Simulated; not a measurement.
Input and command of a calculation (plane waves; scalar-relativistic PAW potentials unless the input names others):

```yaml
crystal:
  lattice:
    - [3.0318048529, 0.0, 0.0]
    - [-1.5159024265, 2.6256200219, 0.0]
    - [0.0, 0.0, 3.2242295241]
  atoms:
    - { symbol: Ti, position: [0.0, 0.0, 0.0] }
    - { symbol: B, position: [0.3558615875, 0.6831584933, 0.513429959] }
    - { symbol: B, position: [0.6891949208, 0.34982516, 0.513429959] }
basis:
  ecutwfc: 420
kpoints:
  mp_grid: { grid: [18, 18, 14] }
hamiltonian:
  xc: pbe
scf:
  occupations: { method: fermi_dirac, width: 0.3 }
  n_extra_bands: 0
  max_iter: 75
output:
  forces: true
  eigenvalues: true
  stress: true
```

```bash
dft run input.yaml --threads 1 --pin off --max-ram 2560MiB --backend cpu --events-out ev --progress --plain --runs-dir out
```

Q: What is wrong with this input?

A: The program refuses it, because of too few bands (scf.n_extra_bands: not typed → 0). Also changed, but not at fault: scf.occupations: {"method": "gaussian", "width": 0.15} → {"method": "fermi_dirac", "width": 0.3}. With the sound run's settings it is accepted.

Abridged log:
```
Error: inconsistent input (scf.n_extra_bands, scf.occupations.method): n_bands = 9 leaves no empty band above the 9 bands per channel that the deck's 18 electrons occupy, and the occupations search for the Fermi level (a smearing at a finite width, or tetrahedra): a level found among occupied bands alone can fill a metal as an insulator; raise scf.n_extra_bands until at least 10 bands are solved (omitted, it auto-derives to 14) (see scf.n_extra_bands in the input reference)
```